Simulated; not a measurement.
All cells below were computed with PBE (plane-wave PAW, no spin polarisation, atoms fixed as given).

**Question.** Rank them by pressure, from most stretched to most compressed.
A.
Nb (420 eV, 14×14×14 mesh on the cell that ran, as a rule the primitive one, methfessel-paxton 0.1035 eV)
```
Nb
1.0
    -1.62422    1.62422    1.62422
     1.62422   -1.62422    1.62422
     1.62422    1.62422   -1.62422
Nb
1
Direct
  0.00000 0.00000 0.00000
```
B.
Rb2MoCl6 (420 eV, 5×5×5 mesh on the cell that ran, as a rule the primitive one, cold 0.0156 eV)
```
Rb Mo Cl
1.0
     0.00000    4.99376    4.99376
     4.99376    0.00000    4.99376
     4.99376    4.99376    0.00000
Rb Mo Cl
2 1 6
Direct
  0.25000 0.25000 0.25000
  0.75000 0.75000 0.75000
  0.00000 0.00000 0.00000
  0.23060 0.76940 0.23060
  0.23060 0.76940 0.76940
  0.76940 0.23060 0.76940
  0.76940 0.23060 0.23060
  0.23060 0.23060 0.76940
  0.76940 0.76940 0.23060
```
C.
BeF2 (420 eV, 6×6×5 mesh on the cell that ran, as a rule the primitive one, fermi-dirac 0.1 eV)
```cif
data_structure
_symmetry_space_group_name_H-M 'P3_121'
_symmetry_Int_Tables_number 152
_cell_length_a 4.7005
_cell_length_b 4.7005
_cell_length_c 5.1988
_cell_angle_alpha 90.000
_cell_angle_beta 90.000
_cell_angle_gamma 120.000
_cell_volume 99.48
loop_
_atom_site_label
_atom_site_type_symbol
_atom_site_symmetry_multiplicity
_atom_site_Wyckoff_symbol
_atom_site_fract_x
_atom_site_fract_y
_atom_site_fract_z
_atom_site_occupancy
Be1 Be 3 a 0.47000 0.00000 0.33333 1
F1 F 6 c 0.41900 0.26900 0.21300 1
```

**Answer.** B (4.3 GPa), C (5.8 GPa), A (10.5 GPa).

Origins: Rb2MoCl6, a known structure type with other elements, at an estimated volume; BeF2, a database entry at a rescaled volume; Nb, a known structure type with other elements, at an estimated volume. Caveats for one or more cells: many states at the Fermi level without spin polarisation, so a magnetic state may lie lower.

Cost: 3 timed runs behind this took 6.9 s to 2.2 min of wall time each, on one thread (processor not recorded). The program was a development build.
